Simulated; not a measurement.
Zone-centre phonons of CsI at 40 GPa: input and output

The calculation used DFT LDA, scalar-relativistic, plane waves, PAW.

It can be run as:
```bash
dft run input.yaml --threads 1 --pin off --backend cpu --events-out ev --progress --plain --runs-dir out  # memory cap (--max-ram) not shown
```

Input (bare energies are in eV):
```yaml
crystal:
  lattice:
    - [0.0, 3.0352089811, 3.0352089811]
    - [3.0352089811, 0.0, 3.0352089811]
    - [3.0352089811, 3.0352089811, 0.0]
  atoms:
    - { symbol: Cs, position: [0.0, 0.0, 0.0] }
    - { symbol: I, position: [0.5, 0.5, 0.5] }
basis:
  ecutwfc: 420
kpoints:
  mp_grid: { grid: [6, 6, 6] }
hamiltonian:
  xc: lda
scf:
  occupations: { method: fixed }
output:
  eigenvalues: true
phonons:
  method: dfpt
  dielectric: true
  rigid_motions: translations
  eigenvectors: true
```

The end of the output:
```
--- Phonons (Γ-DFPT): 2 representative perturbations + reference, on 30 of 216 k-points (Σ response iterations 6) ---
  k mesh reduced under 8 symmetry operations, with k and −k counted as one. Each operation leaves every solved perturbation unchanged. A smaller set is not considered because the run solves the response ...
  ASR residual: 2.855e-4 → 0.000e0 eV/Å²; symmetrization residual: 2.555e-6 eV/Å²
  ASR residual per site (eV/Å²): 1.08e-4 2.85e-4
  Γ frequencies (cm⁻¹): 0.00 0.00 0.00 178.17 178.17 178.17
  ε∞ (high-frequency dielectric tensor):
        5.719791     0.000000     0.000000
        0.000000     5.719791    -0.000000
        0.000000    -0.000000     5.719791
  ε⁰ (static dielectric tensor: ions relaxed, cell fixed):
        6.577925     0.000000     0.000000
        0.000000     6.577925    -0.000000
        0.000000    -0.000000     6.577925
  ε⁰ − ε∞ (ionic part):
        0.858133     0.000000    -0.000000
        0.000000     0.858133    -0.000000
       -0.000000    -0.000000     0.858133
  softest optical mode at Γ: 178.17 cm⁻¹; the repairs (sum rule, projections) moved no ω² at Γ by more than (0.80 cm⁻¹)²
  Born effective charges Z* (e; rows j = field, columns β = displacement):
    site 0:
         1.41768    0.00000    0.00000
         0.00000    1.41768    0.00000
        -0.00000    0.00000    1.41768
    site 1:
        -1.41768   -0.00000   -0.00000
        -0.00000   -1.41768   -0.00000
         0.00000   -0.00000   -1.41768
  Z* charge neutrality: 3.792e-3 e pre-enforcement
  solved inside a basis spanned on kpoints, on 6×6×6 k-points, its susceptibility summed on 10×10×10: ε∞ is read to err by 1.9e-2, Z* by 2.0e-2 e (field_mesh: kpoints solves on kpoints); Z* is corrected for ...
  optical modes at Γ without the LO–TO term, one row a degenerate level:
      ω (cm⁻¹) modes IR ((D/Å)²/amu)
        178.17      3             2.1428
  optical modes at Γ + LO–TO along q̂ = [1.0000, 0.0000, 0.0000]:
      ω (cm⁻¹) modes IR ((D/Å)²/amu)
        178.17      2             1.4285
        191.07      1             0.7143
  optical modes at Γ + LO–TO along q̂ = [0.0000, 1.0000, 0.0000]:
      ω (cm⁻¹) modes IR ((D/Å)²/amu)
        178.17      2             1.4285
        191.07      1             0.7143
  optical modes at Γ + LO–TO along q̂ = [0.0000, 0.0000, 1.0000]:
      ω (cm⁻¹) modes IR ((D/Å)²/amu)
        178.17      2             1.4285
        191.07      1             0.7143
```

Spin–orbit coupling is left out, which matters for heavy elements. Other phases may be more stable at this pressure. The run warned that the force constants aren't converged on this k mesh, so the frequencies and all that is formed from them are rough. The bands were filled as in an insulator; under compression the gap may have closed between mesh points.

This rock-salt form isn't the usual stable structure of the compound at low pressure.

The LDA phonon run behind this took 37 s on one thread (processor not recorded). The program was a development build.
